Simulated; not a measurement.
**O-17 NMR of the central transition in KZnPO4**

Cell: a Materials Project structure (computed, not necessarily an observed phase).

```cif
data_KZnPO4
_symmetry_space_group_name_H-M 'Pna2_1'
_symmetry_Int_Tables_number 33
_cell_length_a 8.5215
_cell_length_b 8.9596
_cell_length_c 5.2705
_cell_angle_alpha 90.000
_cell_angle_beta 90.000
_cell_angle_gamma 90.000
loop_
_atom_site_label
_atom_site_type_symbol
_atom_site_symmetry_multiplicity
_atom_site_Wyckoff_symbol
_atom_site_fract_x
_atom_site_fract_y
_atom_site_fract_z
K K 4 a 0.9955 0.7652 0.5280
Zn Zn 4 a 0.3071 0.0884 0.5189
P P 4 a 0.7104 0.0737 0.5233
O13 O 4 a 0.2425 0.0646 0.8669
O17 O 4 a 0.5330 0.0839 0.5492
O21 O 4 a 0.7728 0.2131 0.3875
O25 O 4 a 0.7171 0.5588 0.2905
```

One atom of each set is listed.

Computed with an electronic-structure code: DFT, r2SCAN, plane waves and PAW, scalar-relativistic, 500 eV cutoff, Γ-centred 3×3×5 k-points, Fermi–Dirac smearing 0.02 eV.

O-17 has I = 5/2 and Q = -25.58 mb (Pyykkö 2018); at 7.05 T its Larmor frequency is ν₀ = 40.7 MHz. Only the quadrupole interaction is simulated: positions count from each site's isotropic chemical shift, and J coupling is left out, as are shift anisotropy and dipolar coupling, which fast spinning averages.

Problem. Simulate the second-order pattern (fast magic-angle spinning, Gaussian broadening 0.5 kHz) of site O17 (1 P at 1.52 Å, 1 Zn at 1.93 Å, angle 170°; also 3 K at 3.01–3.20 Å).

Solution. The calculation gives C_Q = -6.52 MHz and η = 0.06, so ν_Q = 0.978 MHz and the centre of gravity lies at -154 ppm (-6.27 kHz).

```
offset (kHz)  height
      -16.37       0
      -15.98       0
      -15.59       3
      -15.19       5
      -14.80       5
      -14.41       5
      -14.02       6
      -13.62       6
      -13.23       6
      -12.84       6
      -12.45       6
      -12.06       6
      -11.66       6
      -11.27       7
      -10.88       7
      -10.49       9
      -10.09      34
       -9.70      77
       -9.31      75
       -8.92      55
       -8.53      47
       -8.13      43
       -7.74      41
       -7.35      39
       -6.96      38
       -6.57      38
       -6.17      38
       -5.78      38
       -5.39      39
       -5.00      41
       -4.60      43
       -4.21      46
       -3.82      50
       -3.43      57
       -3.04      72
       -2.64     100
       -2.25      86
       -1.86      28
       -1.47       2
       -1.08       0
```

At O17 V_zz points along the line of its two bonds (within 2°).

The largest force is 0.3 eV/Å, so the atoms aren't at the calculated equilibrium and relaxing them would move these values.

The run behind this (28 atoms in its input) took 2 min (wall time) on one thread of Intel Xeon 6975P-C (Granite Rapids). Launch command: `dft run input.yaml --threads 1 --pin off --max-ram 2560MiB --backend cpu --events-out ev --progress --plain --runs-dir out`. The host was shared, so the time is rough. The program was a development build.
